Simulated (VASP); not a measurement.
# GeSe (Fm-3m) in VASP: equation of state

How stiff is GeSe in PBE, and what volume does it want? The cell is scaled to several volumes.

Program: VASP 6.6.1. These are calculated values, not measurements. Logs are shortened: lines on timing, memory, paths and dates and some standing lists are left out, and cuts for length are marked.

## 1. The structure

It takes space group Fm-3m (No. 225, cubic). Conventional cell: a = 5.617 Å, b = 5.617 Å, c = 5.617 Å, α = 90.00°, β = 90.00°, γ = 90.00°. Around Se (site symmetry m-3m) lie 6 Ge at 2.81 Å. Around Ge (site symmetry m-3m) lie 6 Se at 2.81 Å.

Measurements of this composition are mostly on another form, of space group No. 62.

## 2. Equation of state, PBE, 20.82 Å³/atom (volume scaled by 0.94)

Input file INCAR:

```
PREC = Accurate
ENCUT = 520
EDIFF = 1E-7
ISMEAR = -1
SIGMA = 0.05
LREAL = F
LASPH = T
NELM = 100
ALGO = Normal
ISIF = 2
LWAVE = F
LCHARG = F
GGA = PE
NBANDS = 17
```

Input file KPOINTS:

```
Automatic mesh
0
Gamma
  8 8 8
```

Input file POSCAR:

```
GeSe
1.0
    0.0000000000      2.7511221876      2.7511221876
    2.7511221876      0.0000000000      2.7511221876
    2.7511221876      2.7511221876      0.0000000000
Se Ge
1 1
Direct
    0.5000000000      0.5000000000      0.5000000000
    0.0000000000      0.0000000000      0.0000000000
```

Potentials or basis: VASP PAW PBE potentials, release 64 (Se, Ge_d).

The run is started by

```sh
$ cat potpaw_PBE.64/Se/POTCAR potpaw_PBE.64/Ge_d/POTCAR > POTCAR
$ mpirun -np 1 vasp_std > vasp.out
```

OUTCAR:

```text
PREC = Accurate
   ENCUT = 520
   EDIFF = 1E-7
   ISMEAR = -1
   LREAL = F
   LASPH = T
   NELM = 100
   ISIF = 2
   GGA = PE

 ion  position               nearest neighbor table
   1  0.500  0.500  0.500-   2 2.75   2 2.75   2 2.75   2 2.75   2 2.75   2 2.75
   2  0.000  0.000  0.000-   1 2.75   1 2.75   1 2.75   1 2.75   1 2.75   1 2.75

  LATTYP: Found a face centered cubic cell.
 ALAT       =     5.5022443752

  Lattice vectors:

 A1 = (   0.0000000000,   2.7511221876,   2.7511221876)
 A2 = (   2.7511221876,   0.0000000000,   2.7511221876)
 A3 = (   2.7511221876,   2.7511221876,   0.0000000000)

Analysis of symmetry for initial positions (statically):
=====================================================================
 Subroutine PRICEL returns:
 Original cell was already a primitive cell.

 Routine SETGRP: Setting up the symmetry group for a
 face centered cubic supercell.

 Subroutine GETGRP returns: Found 48 space group operations
 (whereof 48 operations were pure point group operations)
 out of a pool of 48 trial point group operations.

The static configuration has the point symmetry O_h .

Analysis of symmetry for dynamics (positions and initial velocities):
=====================================================================
 Subroutine PRICEL returns:
 Original cell was already a primitive cell.

 Routine SETGRP: Setting up the symmetry group for a
 face centered cubic supercell.

 Subroutine GETGRP returns: Found 48 space group operations
 (whereof 48 operations were pure point group operations)
 out of a pool of 48 trial point group operations.

The dynamic configuration has the point symmetry O_h .

 Subroutine INISYM returns: Found 48 space group operations
 (whereof 48 operations are pure point group operations),
 and found     1 'primitive' translations

----------------------------------------------------------------------------------------

                                     Primitive cell

  volume of cell :      41.6447

  direct lattice vectors                    reciprocal lattice vectors
     0.000000000  2.751122188  2.751122188    -0.181744018  0.181744018  0.181744018
     2.751122188  0.000000000  2.751122188     0.181744018 -0.181744018  0.181744018
     2.751122188  2.751122188  0.000000000     0.181744018  0.181744018 -0.181744018

  length of vectors
     3.890674309  3.890674309  3.890674309     0.314789873  0.314789873  0.314789873

  position of ions in fractional coordinates (direct lattice)
     0.500000000  0.500000000  0.500000000
     0.000000000  0.000000000  0.000000000

  ion indices of the primitive-cell ions
   primitive index   ion index
                 1           1
                 2           2

----------------------------------------------------------------------------------------

 KPOINTS: Automatic mesh

Automatic generation of k-mesh.
 Grid dimensions read from file:
 generate k-points for:    8    8    8

 Generating k-lattice:

  Cartesian coordinates                     Fractional coordinates (reciprocal lattice)
    -0.022718002  0.022718002  0.022718002     0.125000000  0.000000000  0.000000000
     0.022718002 -0.022718002  0.022718002     0.000000000  0.125000000  0.000000000
     0.022718002  0.022718002 -0.022718002     0.000000000  0.000000000  0.125000000

  Length of vectors
     0.039348734  0.039348734  0.039348734

  Shift w.r.t. Gamma in fractional coordinates (k-lattice)
     0.000000000  0.000000000  0.000000000

 Subroutine IBZKPT returns following result:
 ===========================================

 Found     29 irreducible k-points:

 Following reciprocal coordinates:
            Coordinates               Weight
  0.000000  0.000000  0.000000      1.000000
  0.125000  0.000000  0.000000      8.000000
  0.250000  0.000000  0.000000      8.000000
  0.375000  0.000000  0.000000      8.000000
  0.500000  0.000000  0.000000      4.000000
  0.125000  0.125000  0.000000      6.000000
[... 21 lines left out ...]
 -0.375000  0.500000  0.125000     12.000000
 -0.250000  0.500000  0.250000      6.000000
   k-points           NKPTS =     29   k-points in BZ     NKDIM =     29   number of bands    NBANDS=     17
   number of dos      NEDOS =    301   number of ions     NIONS =      2
   total plane-waves  NPLWV =  27000
   dimension x,y,z NGX =    30 NGY =   30 NGZ =   30
   dimension x,y,z NGXF=    60 NGYF=   60 NGZF=   60
   ions per type =               1   1
   NGX,Y,Z   is equivalent  to a cutoff of  12.82, 12.82, 12.82 a.u.
   NGXF,Y,Z  is equivalent  to a cutoff of  25.64, 25.64, 25.64 a.u.
 SYSTEM =  unknown system
   PREC   = accura    normal or accurate (medium, high low for compatibility)
   ISTART =      0    job   : 0-new  1-cont  2-samecut
   ICHARG =      2    charge: 1-file 2-atom 10-const
   ISPIN  =      1    spin polarized calculation?
   LNONCOLLINEAR =      F non collinear calculations
   LSORBIT =      F    spin-orbit coupling
   LASPH  =      T    aspherical Exc in radial PAW
   ENCUT  =  520.0 eV  38.22 Ry    6.18 a.u.   7.23  7.23  7.23*2*pi/ulx,y,z
   NELM   =    100;   NELMIN=  2; NELMDL= -5     # of ELM steps
   EDIFF  = 0.1E-06   stopping-criterion for ELM
   LREAL  =      F    real-space projection
   EDIFFG = 0.1E-05   stopping-criterion for IOM
   NSW    =      0    number of steps for IOM
   IBRION =     -1    ionic relax: 0-MD 1-quasi-New 2-CG
   NFREE  =      0    steps in history (QN), initial steepest desc. (CG)
   ISIF   =      2    stress and relaxation
   ISYM   =      2    0-nonsym 1-usesym 2-fastsym
   POTIM  = 0.5000    time-step for ionic-motion
   TEBEG  =    0.0;   TEEND  =   0.0 temperature during run
   PSTRESS=    0.0 pullay stress
   NELECT =      20.0000    total number of electrons
   NUPDOWN=      -1.0000    fix difference up-down
   EMIN   =  10.00;   EMAX   =-10.00  energy-range for DOS
   EFERMI =   0.00;   METHOD = LEGACY
   ISMEAR =    -1;   SIGMA  =   0.05  broadening in eV -4-tet -1-fermi 0-gaus
   EFERMI_NEDOS =   21; number of points for ismear=-14 and -15
   IALGO  =     38    algorithm
   IMIX   =      4    mixing-type and parameters
     AMIX     =   0.40;   BMIX     =  1.00
     AMIX_MAG =   1.60;   BMIX_MAG =  1.00
  volume/ion in A,a.u.               =      20.82       140.52
  Fermi-wavevector in a.u.,A,eV,Ry     =   1.282030  2.422686 22.362558  1.643602
  Thomas-Fermi vector in A             =   2.414366
   LORBIT       =      0    0 simple, 1 ext, 2 COOP (PROOUT), +10 PAW based schemes
   GGA     = PE    functional components
   LHFCALC =     F    Hartree Fock is set to
   AEXX    =    0.0000 exact exchange contribution
   IVDW    =     0    specifies the selected vdW correction
   LEPSILON=     F    determine dielectric tensor
   LRPA    =     F    only Hartree local field effects (RPA)
 non-spin polarized calculation
  energy-cutoff  :      520.00
  volume of cell :       41.64
 maximum number of plane-waves:      1139
 NGX is ok and might be reduce to    30
   NGX = 15   NGY = 15   NGZ = 15

 number of electron      19.9999985 magnetization

 Free energy of the ion-electron system (eV)
  ---------------------------------------------------
  ext. energy  EPLUGINS =         0.00000000
  ---------------------------------------------------
  free energy    TOTEN  =        -8.38096695 eV

  energy without entropy =       -8.38074011  energy(sigma->0) =       -8.38085353

 E-fermi :   6.1424     XC(G=0): -10.4400

 val. band max:        5.9647497440   @ k =   0.5000   0.0000   0.0000
 cond. band min:       6.3214457882   @ k =   0.5000   0.0000   0.0000
 fundamental gap:      0.3566960441
 Fermi energy:         6.1423970448

 k-point     1 :       0.0000    0.0000    0.0000
  band No.  band energies     occupation
      1     -19.2061      2.00000
      2     -19.2061      2.00000
      3     -19.2013      2.00000
      4     -19.2013      2.00000
      5     -19.2013      2.00000
      6      -9.4902      2.00000
[... 9 lines left out ...]
     16      11.8151      0.00000
     17      14.3467      0.00000

 k-point     2 :       0.1250    0.0000    0.0000
  band No.  band energies     occupation
      1     -19.2065      2.00000
      2     -19.2065      2.00000
      3     -19.2012      2.00000
      4     -19.2006      2.00000
      5     -19.2006      2.00000
      6      -9.3212      2.00000
[... 9 lines left out ...]
     16      12.2588      0.00000
     17      15.6438      0.00000

 k-point     3 :       0.2500    0.0000    0.0000
  band No.  band energies     occupation
      1     -19.2078      2.00000
      2     -19.2078      2.00000
      3     -19.2007      2.00000
      4     -19.1985      2.00000
      5     -19.1985      2.00000
      6      -8.8442      2.00000
[... 9 lines left out ...]
     16      13.4742      0.00000
     17      18.2824      0.00000

 k-point     4 :       0.3750    0.0000    0.0000
  band No.  band energies     occupation
      1     -19.2093      2.00000
      2     -19.2093      2.00000
      3     -19.2004      2.00000
      4     -19.1962      2.00000
      5     -19.1962      2.00000
      6      -8.1976      2.00000
[... 9 lines left out ...]
     16      15.3575      0.00000
     17      18.7777      0.00000
[... 443 lines left out ...]
      1     -19.2142      2.00000
      2     -19.2067      2.00000
      3     -19.1985      2.00000
      4     -19.1979      2.00000
      5     -19.1937      2.00000
      6      -7.5080      2.00000
[... 9 lines left out ...]
     16      17.3661      0.00000
     17      18.4609      0.00000

 k-point    28 :      -0.3750    0.5000    0.1250
  band No.  band energies     occupation
      1     -19.2186      2.00000
      2     -19.2036      2.00000
      3     -19.2030      2.00000
      4     -19.1941      2.00000
      5     -19.1922      2.00000
      6      -7.3903      2.00000
[... 9 lines left out ...]
     16      18.1977      0.00000
     17      20.2409      0.00000

 k-point    29 :      -0.2500    0.5000    0.2500
  band No.  band energies     occupation
      1     -19.2160      2.00000
      2     -19.2058      2.00000
      3     -19.1986      2.00000
      4     -19.1986      2.00000
      5     -19.1922      2.00000
      6      -7.3280      2.00000
[... 9 lines left out ...]
     16      18.9525      0.00000
     17      19.9145      0.00000

------------------------ aborting loop because EDIFF is reached ----------------------------------------

  FORCE on cell =-STRESS in cart. coord.  units (eV):
  Direction    XX          YY          ZZ          XY          YZ          ZX
  --------------------------------------------------------------------------------------
  -------------------------------------------------------------------------------------
  Total        1.5749109      1.5749109      1.5749109      0.0000000      0.0000000      0.0000000
  in kB       60.5908364     60.5908364     60.5908364      0.0000000      0.0000000      0.0000000
  external PRESSURE =      60.5908364 kB  Pullay stress =       0.0000000 kB

 VOLUME and BASIS-vectors are now :
 -----------------------------------------------------------------------------
  energy-cutoff  :      520.00
  volume of cell :       41.64
      direct lattice vectors                 reciprocal lattice vectors
     0.000000000  2.751122188  2.751122188    -0.181744018  0.181744018  0.181744018
     2.751122188  0.000000000  2.751122188     0.181744018 -0.181744018  0.181744018
     2.751122188  2.751122188  0.000000000     0.181744018  0.181744018 -0.181744018

 POSITION                                       TOTAL-FORCE (eV/Angst)
 -----------------------------------------------------------------------------------
      2.75112      2.75112      2.75112         0.000000      0.000000      0.000000
      0.00000      0.00000      0.00000        -0.000000      0.000000     -0.000000
 -----------------------------------------------------------------------------------
    total drift:                               -0.000000      0.000000      0.000000

  FREE ENERGIE OF THE ION-ELECTRON SYSTEM (eV)
  ---------------------------------------------------
  free  energy   TOTEN  =        -8.3809669465 eV

  energy  without entropy=       -8.3807401057  energy(sigma->0) =       -8.38085353
```

It took 21 s on 1 thread of Intel Xeon Platinum 8488C (Sapphire Rapids), shared host; peak memory 0.17 GiB.

What came out:

* Free energy: -8.3810 eV
* Pressure: 6.1 GPa
* Band gap on the k mesh: 0.36 eV, direct

## 3. Equation of state, PBE, 21.27 Å³/atom (volume scaled by 0.96)

Input file INCAR:

```
SYSTEM = GeSe
PREC = Accurate
ENCUT = 520
EDIFF = 1E-7
ISMEAR = -1
SIGMA = 0.05
LREAL = .FALSE.
LASPH = .TRUE.
NELM = 60
ALGO = Normal
ISIF = 2
LWAVE = .FALSE.
LCHARG = .FALSE.
GGA = PE
NBANDS = 17
```

Input file KPOINTS:

```
Automatic mesh
0
G
  8 8 8
  0 0 0
```

Input file POSCAR:

```
GeSe
1.0
    0.0000000000      2.7704969259      2.7704969259
    2.7704969259      0.0000000000      2.7704969259
    2.7704969259      2.7704969259      0.0000000000
Se Ge
1 1
Direct
    0.5000000000      0.5000000000      0.5000000000
    0.0000000000      0.0000000000      0.0000000000
```

Potentials or basis: VASP PAW PBE potentials, release 64 (Se, Ge_d).

The run is started by

```sh
$ cat potpaw_PBE.64/Se/POTCAR potpaw_PBE.64/Ge_d/POTCAR > POTCAR
$ mpirun -np 1 vasp_std > vasp.out
```

Run time: 21 s. Hardware: 1 thread of Intel Xeon Platinum 8488C (Sapphire Rapids), shared host; peak memory 0.17 GiB.

Results (log left out):

* Free energy: -8.4099 eV
* Pressure: 4.4 GPa
* Band gap on the k mesh: 0.28 eV, direct

[end of part 1 of 2]
